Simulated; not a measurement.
All numbers below come from DFT PBE, scalar-relativistic, plane waves, PAW. All cells share a 420 eV cutoff and Γ-centred k meshes spaced at most about 0.3 Å⁻¹ (about 0.25 or finer for metals, 2π included). No spin polarisation.

These are static total energies at zero pressure.

Two forms of GeMo3 were relaxed alike.

A.

```yaml
crystal:
  lattice:
    - [4.95905, 0.00000, 0.00000]
    - [0.00000, 4.95905, 0.00000]
    - [0.00000, 0.00000, 4.95905]
  atoms:
    - { symbol: Ge, position: [0.00000, 0.00000, 0.00000] }
    - { symbol: Ge, position: [0.50000, 0.50000, 0.50000] }
    - { symbol: Mo, position: [0.25000, 0.00000, 0.50000] }
    - { symbol: Mo, position: [0.75000, 0.00000, 0.50000] }
    - { symbol: Mo, position: [0.00000, 0.50000, 0.25000] }
    - { symbol: Mo, position: [0.00000, 0.50000, 0.75000] }
    - { symbol: Mo, position: [0.50000, 0.75000, 0.00000] }
    - { symbol: Mo, position: [0.50000, 0.25000, 0.00000] }
```

B.

```yaml
crystal:
  lattice:
    - [5.51449, 0.00000, 0.00000]
    - [-2.75724, 4.77569, 0.00000]
    - [0.00000, 0.00000, 4.68594]
  atoms:
    - { symbol: Ge, position: [0.33333, 0.66667, 0.25000] }
    - { symbol: Ge, position: [0.66667, 0.33333, 0.75000] }
    - { symbol: Mo, position: [0.83599, 0.67197, 0.25000] }
    - { symbol: Mo, position: [0.16401, 0.83599, 0.75000] }
    - { symbol: Mo, position: [0.32803, 0.16401, 0.25000] }
    - { symbol: Mo, position: [0.16401, 0.32803, 0.75000] }
    - { symbol: Mo, position: [0.83599, 0.16401, 0.25000] }
    - { symbol: Mo, position: [0.67197, 0.83599, 0.75000] }
```

Question: Which form is favoured at zero pressure, and by what margin per atom?

Answer: A is lower, by 179 meV/atom. A has the A15 type, space group Pm-3n (No. 223), 15.2 Å³/atom and no gap on its mesh; B has the Ni3Sn (D0_19) type, space group P6_3/mmc (No. 194), 15.4 Å³/atom and no gap. In A, Ge is surrounded by 12 Mo at 2.77 Å; around Mo lie 2 Mo at 2.48 Å, 4 Ge at 2.77 Å and 8 Mo at 3.04 Å. In B, around Ge lie 12 Mo at 2.76–2.85 Å; Mo has 8 Mo at 2.71–2.82 Å and 4 Ge at 2.76–2.85 Å. Origin: A, reached from a Materials Project cell; B, invented.

Cells relaxed within their symmetry can be saddle points.
